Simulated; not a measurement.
## Defect calculation, host Ga₂O₃

These are results of an electronic-structure code, DFT PBE, scalar-relativistic, plane waves, PAW, not measurements. (420 eV cutoff, 2×2×2 k-mesh, shifted by half a step, Gaussian smearing of 0.01 eV, collinear spin)

Host crystal, relaxed:

```
Ga O
1.0
     6.22710   -1.54165    0.00622
     6.22710    1.54165    0.00622
    -1.39798    0.00000    5.70894
Ga O
4 6
Direct
  0.34150 0.34150 0.68582
  0.65850 0.65850 0.31418
  0.91007 0.91007 0.20527
  0.08993 0.08993 0.79473
  0.50398 0.50398 0.74331
  0.49602 0.49602 0.25669
  0.82630 0.82630 0.43567
  0.17370 0.17370 0.56433
  0.16351 0.16351 0.10920
  0.83649 0.83649 0.89080
```

Supercell of 20 atoms, rows in host cell vectors: -2 2 0; 0 1 0; -1 1 -1. Atoms relax at the host's cell from a start displaced at random by 0.06 Å near the defect, so other minima may exist. The cell is small, so energies carry finite-size errors of tenths of an eV. The host's Kohn–Sham gap is 2.01 eV. Atoms are taken from and returned to the elements' standard states.

Starting moments were lost in some runs.

The defect is a foreign atom on a Ga site at (0.341, 0.341, 0.686) of the host cell.

```json
{"charge": "0", "E_f at the valence band top (eV)": "2.17", "moment (μB)": "0.00", "largest move (Å)": "0.05", "atoms near the site": "2 O at 1.93 Å, 1 O at 1.95 Å, 1 O at 2.01 Å, 1 O at 2.06 Å, 1 O at 2.09 Å"}
```

Question: Which element is it? Judge by the nearest distance in charge 0 and covalent radii.
A. Na
B. Ca
C. Ge
D. Sr
E. S

Answer: C. The nearest neighbour is O at 1.93 Å, and the summed covalent radii with O are 2.42 Å for Ca, 1.86 Å for Ge, 2.32 Å for Na, 1.71 Å for S, 2.61 Å for Sr, so Ge fits best. Bonds can miss such sums by a tenth of an ångström or more.

Cost: 2 runs of about 3.9 core-minutes in all, on Arm Neoverse V1 (shared hosts).